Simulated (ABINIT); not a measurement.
The system is SnO2.

```
Sn O
1.0
     1.61709    0.93363    4.80059
    -1.61709    0.93363    4.80059
     0.00000   -1.86726    4.80059
Sn O
1 2
Direct
  0.50000 0.50000 0.50000
  0.76283 0.76283 0.76283
  0.23717 0.23717 0.23717
```

Measurements of this composition are mostly on another form, of space group No. 136.

* Program: ABINIT 10.8.3 (patched build)
* Task: relaxation of cell and atoms
* Functional: LDA
* Potentials or basis: PseudoDojo NC SR LDA v0.4.1 standard
* Cutoff: 1143 eV
* k mesh: 8 × 8 × 8
* Occupations: fermi-dirac, width 0.05 eV
* Spin: no spin polarisation

At the start: pressure -8.7 GPa; volume 14.50 Å³/atom.

Question: Where does the relaxation end?

Answer: Over 15 steps the energy falls by 44.3 meV/atom and the volume is 12.11 Å³/atom (-16.5 %); space group R-3m (No. 166, to 0.05 Å).

Step by step:
```csv
step,energy change (eV),largest force (eV/Å),pressure (GPa),volume (Å³)
1,0.0000,0.6558,-8.70,43.49
2,-0.0543,0.2982,-4.43,42.34
3,-0.0707,0.0891,0.18,41.24
4,-0.0718,0.0770,-0.13,41.26
5,-0.0804,0.1002,-1.59,40.98
6,-0.0871,0.2047,-1.90,40.35
7,-0.0950,0.3789,-1.35,39.18
8,-0.1015,0.5269,-0.12,37.78
9,-0.1071,0.5686,1.41,36.42
10,-0.1178,0.4124,2.20,35.61
11,-0.1325,0.0020,0.49,36.05
12,-0.1328,0.0068,0.07,36.31
13,-0.1328,0.0036,0.03,36.32
14,-0.1328,0.0016,0.02,36.31
15,-0.1328,0.0002,0.00,36.32
```

Final structure:
```
Sn O
1.0
     1.60760    0.92815    4.05638
    -1.60760    0.92815    4.05638
     0.00000   -1.85630    4.05638
Sn O
1 2
Direct
  0.50000 0.50000 0.50000
  0.75457 0.75457 0.75457
  0.24543 0.24543 0.24543
```

Caveat: the volume moved by over 15 %.

A run of the LDA cell relaxation behind this (3 atoms in its input) took 15 min of wall time on 4 MPI ranks of Intel Xeon 6975P-C (Granite Rapids). The command was `mpirun --bind-to none -np 4 abinit run.abi > log 2>&1`. The host was shared with other jobs.
